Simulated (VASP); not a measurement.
Hf8O15 (a cell with a defect): single point with PBEsol

The system is Hf8O15 (a cell with a defect).

```
Hf O
1.0
    10.23600    0.00000    0.00000
     5.11800    5.18570    0.00000
     4.25934    0.00000    5.21387
Hf O
8 15
Direct
  0.02085 0.04067 0.20181
  0.52046 0.03620 0.21367
  0.93672 0.54818 0.29572
  0.44692 0.53786 0.29150
  0.47914 0.97547 0.79811
  0.98423 0.96211 0.79113
  0.55623 0.45435 0.71215
  0.04996 0.46626 0.70694
  0.10436 0.75887 0.48065
  0.13666 0.26323 0.01537
  0.64278 0.25659 0.01878
  0.89422 0.24694 0.51679
  0.39078 0.24327 0.52209
  0.37065 0.74643 0.96586
  0.85561 0.74462 0.98619
  0.69757 0.32126 0.34914
  0.19516 0.33945 0.34087
  0.99519 0.81726 0.13936
  0.46868 0.83367 0.16507
  0.79346 0.66297 0.66092
  0.30694 0.67107 0.65096
  0.53199 0.16510 0.85283
  0.02541 0.17255 0.84291
```

```json
{
 "Program": "VASP 6.6.1",
 "Task": "single point",
 "Functional": "PBEsol",
 "Potentials or basis": "VASP PAW PBE potentials, release 64 (Hf_pv, O)",
 "Cutoff": "450 eV",
 "k mesh": "2 × 3 × 3",
 "Occupations": "gaussian, width 0.03 eV",
 "Spin": "collinear spin, ferromagnetic start",
 "Starting moments": "[0.0, 0.75, 0.75, 0.0, 0.75, 0.0, 0.75, 0.0, 0.0, 0.0, 0.0, 0.0, 0.0, 0.0, 0.0, 0.0, 0.0, 0.0, 0.0, 0.0, 0.0, 0.0, 0.0] μB",
 "Fixed moment": "3 μB"
}
```

```json
{
  "Largest force": "0.564 eV/Å",
  "Net moment": "3.00 μB per cell",
  "Site moments": "Hf +0.01, +0.30, +0.32, +0.16, +0.14, +0.04; O +0.01, +0.02, +0.04, +0.09, +0.18, +0.17, +0.12, +0.08, +0.10, +0.07 μB",
  "Valence electrons inside the program's atomic spheres": "Hf 8.39, 8.36, 8.37, 8.42, 8.38, 8.40; O 5.08, 5.07, 5.06, 5.03, 5.05, 5.09"
}
```

Forces on the atoms (eV/Å):
```
Hf  -0.095  0.184  0.027
Hf  -0.199  0.422 -0.318
Hf   0.385 -0.083 -0.092
Hf   0.139  0.216 -0.073
Hf   0.159 -0.073  0.075
Hf   0.117 -0.151 -0.033
Hf  -0.202 -0.409  0.211
Hf  -0.059 -0.280  0.083
O    0.132  0.017 -0.087
O   -0.165 -0.016  0.088
O   -0.076 -0.016  0.131
O   -0.110  0.074  0.092
O   -0.121 -0.155  0.029
O    0.132 -0.017 -0.190
O    0.083  0.061  0.071
O   -0.016  0.074 -0.020
O   -0.090  0.035  0.058
O   -0.050  0.111  0.064
O    0.082 -0.067  0.037
O   -0.031  0.060 -0.165
O    0.094 -0.047 -0.024
O   -0.041  0.069  0.032
O   -0.067 -0.006  0.003
```

Run time: 19 min on 1 thread of Intel(R) Xeon(R) 6975P-C (Granite Rapids), on a shared host, peak memory 0.71 GiB.

Caveat: the k mesh is coarse (spacing up to 0.50 Å⁻¹), so the values aren't converged; the PAW data sets were made with another functional, which shifts forces and pressure a little; the total moment is fixed, so each spin has its own Fermi level. The run has no spin-orbit coupling, so splittings on Hf are missing.
